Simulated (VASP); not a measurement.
Write the native input for VASP 6.6.1 that does the following.

- Task: electric field gradients
- Functional: PBE
- Potentials or basis: VASP PAW PBE potentials, release 64 (Th, S)
- Cutoff: 520 eV
- k mesh: 8 × 8 × 8
- Occupations: fermi-dirac, width 0.01 eV
- Spin: no spin polarisation
- Dipole correction: no
- Further INCAR settings: ALGO = Normal; EDIFF = 1e-08; NBANDS = 16

The structure of ThS lies in POSCAR:

```
ThS
1.0
   -0.0142050000      2.8410000000      2.8410000000
    2.8410000000     -0.0142050000      2.8410000000
    2.8267950000      2.8267950000      0.0000000000
Th S
1 1
Direct
    0.0000000000      0.0000000000      0.0000000000
    0.5000000000      0.5000000000      0.5000000000
```

The cell isn't the ideal one: xy shear strain of -1 %, PAW files.

These files were run (other wordings do the same):

INCAR

```
ALGO = Normal
EDIFF = 1E-8
ENCUT = 520
GGA = PE
ISIF = 2
ISMEAR = -1
LASPH = True
LCHARG = False
LEFG = True
LREAL = False
LWAVE = False
NBANDS = 16
NELM = 100
PREC = Accurate
SIGMA = 0.01
```

KPOINTS

```
k-points
0
Gamma
  8 8 8
```

Potentials or basis: VASP PAW PBE potentials, release 64 (Th, S).

Run with:

```sh
$ cat potpaw_PBE.64/Th/POTCAR potpaw_PBE.64/S/POTCAR > POTCAR
$ mpirun -np 1 vasp_std > vasp.out
```

Results of the run:

The pressure is 2.3 GPa and the band gap on the k mesh is none (metal or under the smearing width).

Caveat: spin-orbit coupling is left out, which moves the levels of the heavy elements.

It took 52 s on 1 thread of Intel(R) Xeon(R) Platinum 8488C (Sapphire Rapids), with other jobs on the host, peak memory 0.23 GiB.
